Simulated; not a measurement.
## Conduction electrons in ZrCl (R-3m)

```
CELL_PARAMETERS angstrom
1.69618 0.97929 9.34599
-1.69618 0.97929 9.34599
0.00000 -1.95858 9.34599
ATOMIC_POSITIONS crystal
Zr 0.12431 0.12431 0.12431
Zr 0.87569 0.87569 0.87569
Cl 0.39631 0.39631 0.39631
Cl 0.60369 0.60369 0.60369
```

Conventional cell: a = 3.392 Å, b = 3.392 Å, c = 28.038 Å, α = 90.00°, β = 90.00°, γ = 120.00°. Around Zr (atom 1) lie 3 Cl at 2.61 Å. Around Cl (atom 3) lie 3 Zr at 2.61 Å.

Computed, not measured; unless marked otherwise by PBEsol, all-electron LAPW, scalar-relativistic. k mesh 10×10×10, fine mesh 16×16×16, Fermi-Dirac smearing of 0.050 eV, basis error target 1 meV/atom. The cell was relaxed by PAW under this functional, which moved its volume by +4 % from the database entry's.

Levels and slopes are solved on a 16×16×16 mesh, and each state is taken as quadratic over its cell.

What is the density of states at the Fermi level, and which bare Sommerfeld coefficient follows?

N(E_F) = 0.394 states/eV/atom (both spins), so γ = (π²/3) k_B² N(E_F) = 0.928 mJ/(mol-atom K²) without electron-phonon or spin-fluctuation enhancement.

What Drude plasma energy and σ/τ do the band velocities give?

(ħω_p,α)² = (e²/ε₀VN_k) Σ_nkσ (∂E/∂k_α)² δ(E − E_F) gives ħω_p = (1.73, 1.73, 0.11) eV along x, y, z, and σ/τ = ε₀ω_p² = 0.609×10²⁰ Ω⁻¹m⁻¹s⁻¹ along x. Weighted by the density of states, the mean Fermi speed is 0.186×10⁶ m/s; the surface has an area of 2.57 Å⁻² for each spin direction.

Which bands cross the Fermi level, and what do they carry?

```tsv
band	filled part	N (states/eV/cell)	speed (10⁶ m/s)	5th to 95th percentile	area (Å⁻²)	filling
1	0.96	0.268	0.389	0.37 to 0.41	0.914	nearly full
2	0.04	1.31	0.145	0.07 to 0.22	1.66	nearly empty
```

Map the plane k₃ = 1/2 of the mesh: how many bands lie under the Fermi level at each point, counted from the least on the plane?

k₁ runs to the right and k₂ upwards, each from −½ to ½ with 0 in the middle (the axes needn't be at right angles):
```
0111111111111110
1111111111111111
1111111111111111
1111111111111111
1111111111111111
1111111111111111
2111111112111111
2111111121111111
2111111211111111
1111111111111111
1111111111111111
1111111111111111
1111111111111111
1111111111111111
0011111111111111
0011111222111110
```

On PAW files the program sums the optical response inside the mesh cells, interband lines and its own Drude term. Where does ε₁ rise through zero (a sharp plasmon if ε₂ is small there), and how much light is reflected?

- Fine mesh: 16, 16, 16
- Window top: 25 eV
- Line width: 0.15 eV
- Drude damping: 0.05 eV
- ε₁ rises through zero at x: 0.35, 3.8, 6.06, 18.74 eV
- ε₂ there x: 12.13, 4.08, 3.73, 0.47
- ε₁ rises through zero at z: 3.11, 9.92, 19.28 eV
- ε₂ there z: 4.44, 2.99, 0.33
- Plasma energy (x, y, z): 1.71, 1.71, 0.07521 eV
- Reflectivity at 1 eV, x-polarised: 0.3485
- Reflectivity at 2 eV, x-polarised: 0.3359
- Reflectivity at 3 eV, x-polarised: 0.4932

The plasma energy here is the program's own sum at the run's smearing; it differs from the value above by up to 32 %, through mesh and smearing.

What does PAW give for the same cell?

N(E_F) = 0.394 states/eV/atom and ħω_p,x = 1.73 eV.

Known limits: no dispersion correction, so the spacing and stiffness between layers or molecules are poor; these sums move with the mesh, by several per cent and more for small sheets; frozen-core PAW files fitted under PBE, their cores solved anew for the functional of the run.

Of two timed runs behind this (PBEsol band structure; inputs of 4 atoms), the shorter took 5.5 min of wall time and the longer 9.8 min, on 2 threads of Intel Xeon 6975P-C (Granite Rapids). Launch command: `dft run input.yaml --threads 2 --pin off --max-ram 6144MiB --backend cpu --events-out ev --progress --plain --runs-dir out`. The hosts were shared, and the program was a development build.
